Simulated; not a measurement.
**AlP: B on an Al site**

Computed with DFT PBE, scalar-relativistic, plane waves, PAW. Run with 420 eV cutoff, 2×2×2 k-mesh, shifted by half a step, Gaussian smearing of 0.01 eV, collinear spin in charge +1, -1 alone.

Host crystal, relaxed:

```yaml
crystal:
  lattice:
    - [0.00000, 2.75367, 2.75367]
    - [2.75367, 0.00000, 2.75367]
    - [2.75367, 2.75367, 0.00000]
  atoms:
    - { symbol: Al, position: [0.00000, 0.00000, 0.00000] }
    - { symbol: P, position: [0.75000, 0.75000, 0.75000] }
```

Supercell of 32 atoms, rows in host cell vectors: -1 -1 3; -1 -1 -1; 3 -1 -1. Atoms relax at the host's cell from a start displaced at random by 0.05 Å near the defect, so other minima may exist. The cell is small, so energies carry finite-size errors of tenths of an eV. The host's Kohn–Sham gap is 1.63 eV.

Defect: B on an Al site at (0.000, 0.000, 0.000) of the host cell, charge +1.

Question: Give the relaxed supercell.

Answer:
```
CELL_PARAMETERS angstrom
5.50734 5.50734 -5.50734
-5.50734 -5.50734 -5.50734
-5.50734 5.50734 5.50734
ATOMIC_POSITIONS crystal
B 0.25070 0.00040 0.75072
Al 0.49401 0.75476 0.75068
Al 0.75065 0.50033 0.75062
Al 0.75077 0.00039 0.25072
Al 0.00508 0.00039 0.99407
Al 0.25065 0.75483 0.99407
Al 0.49623 0.48927 0.99621
Al 0.73960 0.24596 0.99628
Al 0.00505 0.24367 0.75069
Al 0.49404 0.00041 0.50514
Al 0.76171 0.75703 0.50736
Al 0.00729 0.75698 0.26177
Al 0.25065 0.50040 0.25066
Al 0.49622 0.24587 0.23964
Al 0.00735 0.51150 0.50739
Al 0.25068 0.24373 0.50519
P 0.25066 0.00039 0.96864
P 0.49909 0.74467 0.99915
P 0.75482 0.50452 0.00644
P 0.74655 0.00039 0.50232
P 0.00237 0.00037 0.24661
P 0.25073 0.75202 0.24664
P 0.50647 0.50447 0.25485
P 0.75483 0.25613 0.25488
P 0.99496 0.24879 0.99914
P 0.46860 0.00038 0.75072
P 0.74660 0.75202 0.75078
P 0.03276 0.78249 0.53281
P 0.25071 0.49623 0.50232
P 0.49909 0.24880 0.49503
P 0.00235 0.49622 0.75075
P 0.25065 0.21829 0.75073
```
Around the defect: 4 P at 2.08 Å. The run ended with a moment of 1.00 μB, which may not be the ground spin state.

Wall time of the runs with 32 atoms in the input, where recorded: PBE single point, 3.9 s on 4 threads of Arm Neoverse V1; PBE relaxation (3 runs), 17 to 33 s each on 4 threads of AMD EPYC 9R45 (Zen 5). Launch command of the longest: `dft run input.yaml --threads 4 --pin off --max-ram 10240MiB --backend cpu --events-out ev --progress --plain --runs-dir out`. The times give a sense of scale, and aren't a controlled comparison. The machines were shared, and the program was a development build.
